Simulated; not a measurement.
## Relaxing SiRh

Computed with an electronic-structure code, DFT PBE, scalar-relativistic, plane waves, PAW.

The start is a database structure of SiRh, space group Pnma (No. 62).

Input of the last, converged step (default PAW datasets):

```yaml
crystal:
  lattice:
    - [5.54852767, 0.0, 0.0]
    - [0.0, 3.08801144, 0.0]
    - [0.0, 0.0, 6.38820398]
  atoms:
    - { symbol: Si, position: [0.18388494, 0.25, 0.44357005] }
    - { symbol: Si, position: [0.81611506, 0.75, 0.55642995] }
    - { symbol: Si, position: [0.68388494, 0.25, 0.05642995] }
    - { symbol: Si, position: [0.31611506, 0.75, 0.94357005] }
    - { symbol: Rh, position: [0.00210364, 0.25, 0.79724905] }
    - { symbol: Rh, position: [0.99789636, 0.75, 0.20275095] }
    - { symbol: Rh, position: [0.50210364, 0.25, 0.70275095] }
    - { symbol: Rh, position: [0.49789636, 0.75, 0.29724905] }
basis:
  ecutwfc: 420
kpoints:
  mp_grid: { grid: [8, 12, 6] }
hamiltonian:
  xc: pbe
scf:
  occupations: { method: gaussian, width: 0.1 }
output:
  forces: true
  stress: true
  eigenvalues: true
relax:
  adjacent_minimum: "off"
  f_tol: 0.01
  max_steps: 80
  cell: { stress_tol: 0.05 }
```

Launched as:

```bash
dft run input.yaml --threads 1 --pin off --max-ram 2560MiB --backend cpu --events-out ev --progress --plain --runs-dir out
```

Time: 3.1 min on 1 thread of Arm Neoverse V2, with other jobs on the host, peak memory 0.76 GiB.

End of the output:

```
SCF converged after 8 iterations
Free energy (F): -28161.331523 eV
Harris-Foulkes:  -28161.331523 eV  (|F-HF|=7.28e-12)
Internal energy: -28161.316989 eV  (E = F + TS)
E sigma→0 (E₀):  -28161.324256 eV
Entropy (-TS):   -0.014533 eV (-1.817 meV/atom)
Fermi energy:    16.293086 eV
--- Per-component energies (eV) ---
  E_band       = -587.920737
  E_kinetic    = 2474.637569
  E_local      = -8824.137301  (includes V_loc(G=0)·N_el)
  E_nonlocal   = 1515.458357
  E_hartree    = 3327.838329
  E_xc         = -1117.185956
  E_vxc        = -1313.330470  (∫ρ·V_xc dr)
  E_paw        = -16399.383676  (= ΣΔE_a)
  E_vpaw       = -1096.229068  (= ΣTr[D̂ρ^β])
  E_aug_tail   = 0.003516  (compensation charges beyond the density's cutoff)
  E_ewald      = -9138.547828
  E_smearing   = -0.014533  (= −TS)
  E_closure    = 0.000000  (closes the sum)
  Σ components = -28161.331523   (vs F -28161.331523, Δ=0.00e0)
--- Forces (eV/Å), atoms counted from 1 ---
  atom   1  Si    -0.00704912     0.00000000    -0.00352611
  atom   2  Si     0.00704912     0.00000000     0.00352611
  atom   3  Si    -0.00704912     0.00000000     0.00352611
  atom   4  Si     0.00704912     0.00000000    -0.00352611
  atom   5  Rh    -0.00630376     0.00000000     0.00405871
  atom   6  Rh     0.00630376     0.00000000    -0.00405871
  atom   7  Rh    -0.00630376     0.00000000    -0.00405871
  atom   8  Rh     0.00630376     0.00000000     0.00405871
  max |Σ_I F_I| component: 1.73e-18 eV/Å
--- Stress (GPa, compression-positive) ---
        0.033780       0.000000       0.000000
        0.000000      -0.028832       0.000000
        0.000000       0.000000      -0.010895
  P = ⅓ Tr σ = -0.0020 GPa (-0.020 kbar)
--- Relaxed structure (4 steps of the walk, 4 accepted, 1 SCFs on fresh bases) ---
  F+E_penalty+E_count = -28161.33152262 eV   max|allowed force component| = 7.049e-3 eV/Å   (the final SCF, on the basis selected at the relaxed cell)
  cell:  # Å, volume = 111.3346 Å³
    - [5.582953, 0.0, 0.0]
    - [0.0, 3.106289, 0.0]
    - [0.0, 0.0, 6.419843]
  atoms:
    - { symbol: Si, position: [0.184783, 0.25, 0.443498] }
    - { symbol: Si, position: [0.815217, 0.750000, 0.556502] }
    - { symbol: Si, position: [0.684783, 0.25, 0.056502] }
    - { symbol: Si, position: [0.315217, 0.750000, 0.943498] }
    - { symbol: Rh, position: [0.002672, 0.25, 0.797372] }
    - { symbol: Rh, position: [0.997328, 0.750000, 0.202628] }
    - { symbol: Rh, position: [0.502672, 0.25, 0.702628] }
    - { symbol: Rh, position: [0.497328, 0.750000, 0.297372] }
```

Total energies depend on the potentials used, so only differences within one code and one set of settings carry meaning.

The result has space group Pnma (No. 62). Si is coordinated by 6 Rh at 2.43–2.52 Å, 2 Si at 2.68 Å and 2 Si at 3.11 Å; Rh is coordinated by 6 Si at 2.43–2.52 Å, 2 Rh at 2.86 Å and 4 Rh at 3.03–3.11 Å.

Against the elements it lies at -0.82 eV/atom. Energies over the elements count from the elements' standard structures at the same level, with no empirical corrections.

For metals, differences of a few meV/atom aren't resolved.

A structure relaxed within its symmetry needn't be a true minimum.